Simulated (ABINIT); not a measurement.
Crystal: SnS2 (Berndtite-2T).

```
CELL_PARAMETERS angstrom
3.63900 0.00000 0.00000
-1.81950 3.15147 0.00000
0.00000 0.00000 5.86800
ATOMIC_POSITIONS crystal
Sn 0.00000 0.00000 0.00000
S 0.66667 0.33333 0.75000
S 0.33333 0.66667 0.25000
```

Base run:

- Program: ABINIT 10.8.3 (patched build)
- Functional: OLYP
- Potentials or basis: JTH PAW PBE v2.0
- Cutoff: 544 eV
- k mesh: 8 × 8 × 5
- Occupations: fermi-dirac, width 0.05 eV
- Spin: no spin polarisation

Its results: band gap on the k mesh 1.66 eV, indirect (least direct gap 2.12 eV); largest force 0.134 eV/Å.

Question: After a change of settings the same cell gave: band gap on the k mesh 1.42 eV, indirect (least direct gap 1.90 eV); largest force 0.304 eV/Å. Which change was it?
A. functional from OLYP to LDA-VWN; potentials or basis from JTH PAW PBE v2.0 to JTH PAW LDA v2.0 sp; valence electrons from 26 to 16
B. functional from OLYP to LDA-Teter; potentials or basis from JTH PAW PBE v2.0 to JTH PAW LDA v2.0 sp; valence electrons from 26 to 16
C. functional from OLYP to BP86

Answer: C.

Caveats: the PAW data sets were made with another functional, which shifts forces and pressure a little; spin-orbit coupling is left out, which moves the levels of the heavy elements; an odd mesh through Γ misses points on the zone boundary, where band edges often lie.

Time and hardware: 15 timed runs behind this (inputs of 3 atoms) needed 18 s to 2 min of wall time each (median 63 s), on one thread of AMD EPYC 9R14 (Zen 4) or Arm Neoverse V1. Among them: PBE single point (3 runs), 18 to 84 s each; OLYP band structure, 2 min. Launch command: `abinit run.abi > log 2>&1`. Each time covers all that its run computed. The hosts were shared with other jobs.
